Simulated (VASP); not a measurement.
## C3N4 under changes of volume

One of the cells (6.019 Å³/atom); the others are scaled copies at fixed shape and fractional positions:

```
N C
1.0
     3.47966    0.00000    0.00000
     0.00000    3.47966    0.00000
     0.00000    0.00000    3.47966
N C
4 3
Direct
  0.75431 0.24569 0.24569
  0.24569 0.75431 0.24569
  0.75431 0.75431 0.75431
  0.24569 0.24569 0.75431
  0.00000 0.50000 0.00000
  0.50000 0.00000 0.00000
  0.00000 0.00000 0.50000
```

The cell comes from a database or a generator and needn't be the stable form of this composition.

```yaml
Program: VASP 6.6.1
Functional: PBE
Potentials_or_basis: VASP PAW PBE potentials, release 64 (N, C)
Cutoff: 520 eV
k_mesh: 8 × 8 × 8
Occupations: fermi-dirac, width 0.05 eV
Spin: no spin polarisation
```

```tsv
volume (Å³/atom)	energy over the lowest point (meV/atom)	pressure (GPa)	gap on the mesh (eV)	largest force (eV/Å)
5.547	27.13	28.0	2.62	0.453
5.665	10.18	17.6	2.58	0.286
5.783	?	?	?	?
6.019	0.00	-7.8	2.46	0.123
6.137	8.09	-14.7	2.42	0.233
6.255	20.98	-20.9	2.38	0.330
```

Problem. What does the run at 5.783 Å³/atom give?

Solution. Energy over the lowest point 0.46 meV/atom; pressure 8.3 GPa; gap on the mesh 2.54 eV; largest force 0.135 eV/Å.

Worked out: A Birch-Murnaghan fit of order 3 (a polynomial in V^(-2/3)) to the other rows has its minimum at 5.90 Å³/atom with B0 = V·E''(V) = 400 GPa and B' = 4.0 at fixed shape and positions, which overstates the stiffness. It gives 0.46 meV/atom at 5.783 Å³/atom, against the run's 0.46, and -dE/dV = 8.6 GPa, against 8.3. A straight line through the other rows of the gap, of slope -1.99 eV per unit of ln V (its deformation potential), gives 2.54 eV, against the run's 2.54.

Energies are extrapolated to zero smearing.

A mesh can miss the band edges.

Run times: 6 timed runs behind this (PBE equation of state; inputs of 7 atoms) took 22 to 23 s of wall time each (median 23 s), on one MPI rank of AMD EPYC 9R45 (Zen 5). Launch command: `mpirun -np 1 vasp_std > vasp.out`. The hosts were shared with other jobs.
